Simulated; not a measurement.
input.yaml for PdPt

```yaml
crystal:
  lattice:
    - [1.3834012978, 0.7987071117, 4.5603668681]
    - [-1.3834012978, 0.7987071117, 4.5603668681]
    - [0.0, -1.5974142233, 4.5603668681]
  atoms:
    - { symbol: Pd, position: [0.0, 0.0, 0.0] }
    - { symbol: Pt, position: [0.5, 0.5, 0.5] }
basis:
  ecutwfc: "20 Ha"
kpoints:
  mp_grid: { grid: [6, 6, 6] }
hamiltonian:
  xc: pbe
scf:
  occupations: { method: gaussian, width: 0.1 }
output:
  forces: true
  stress: true
  eigenvalues: true
```

Command:

```bash
dft run input.yaml --threads 1 --pin off --max-ram 1331MiB --backend cpu --events-out ev --progress --plain --runs-dir out
```

Output, shortened (HF is the Harris–Foulkes energy, dr2 the density residual in eV):

```text
basis.fft_grid_basis auto: the FFT boxes are laid along the combinations [[1, 0, -1], [0, 1, -1], [0, 0, 1]] of the cell's own vectors, 2.767, 2.767 and 4.832 Å long. The dense box has 24×24×40 points. Along the cell's own vectors, as sized, it would have 40×40×40, 2.78 times as many. Of the 12 symmetry operations that the crystal satisfies within crystal.symmetry.tolerance (time reversal apart …
Pseudopotential: Pd, paw, valence charge 18, recommended cutoff 420 eV (normal)
Pseudopotential: Pt, paw, valence charge 18, recommended cutoff 420 eV (normal)
Crystal: 2 atoms, lattice volume = 30.233 Å³
Basis set: ecut = 544.22772491976 eV, 857 PW (Γ), FFT grids on a1−a3, a2−a3, a3, exchange–correlation on 48×48×80 points (8 copies of the dense FFT grid, shifted against one another)
Bands: 22, of which v1, the nominal top of the filled ones, is band 18 counted from 1 (17 counted from 0)
Symmetry: 12 space group operations
Space group: R-3m (ITA 166), of the structure as read, at distance tolerance 3.1e-5 Å
k-points: 32 of 216
Initial density: superposition of atomic densities, corrected by the library's trained network
SCF iter   1: HF=-19496.024234 eV  Δρ=7.90e-3  dr2=1.75e-2
SCF iter   2: HF=-19496.023880 eV  Δρ=4.08e-3  dr2=5.46e-3
SCF iter   3: HF=-19496.023106 eV  Δρ=9.12e-4  dr2=7.02e-4
SCF iter   4: HF=-19496.023025 eV  Δρ=3.32e-4  dr2=7.65e-5
SCF iter   5: HF=-19496.023022 eV  Δρ=7.06e-5  dr2=1.61e-6
SCF iter   6: HF=-19496.023022 eV  Δρ=2.09e-5  dr2=1.39e-7
SCF iter   7: F=-19496.023022 eV  HF=-19496.023022 eV  Δρ=4.81e-6  dr2=6.16e-9
SCF 1 converged in 7 iterations: F = -19496.023022 eV  dr2 = 6.16e-9
SCF converged after 7 iterations
Free energy (F): -19496.023022 eV
E sigma→0 (E₀):  -19496.012798 eV
Entropy (-TS):   -0.020447 eV (-10.224 meV/atom)
Fermi energy:    21.154294 eV
--- Forces (eV/Å), atoms counted from 1 ---
  atom   1  Pd     0.00000000    -0.00000000     0.00000000
  atom   2  Pt    -0.00000000    -0.00000000     0.00000000
--- Stress (GPa, compression-positive) ---
        4.315683       0.000000      -0.000000
        0.000000       4.315683      -0.000000
        0.000000      -0.000000       2.518848
  P = ⅓ Tr σ = 3.7167 GPa (37.167 kbar)
```

The inputs are trials, many of them unsound on purpose. Their numbers show the effect of the settings and aren't properties of the material.

Run times: of two timed runs behind this (PBE single point; inputs of 2 atoms), the shorter took 3.4 s of wall time and the longer 6.4 s, on one thread (processor not recorded). The program was a development build.
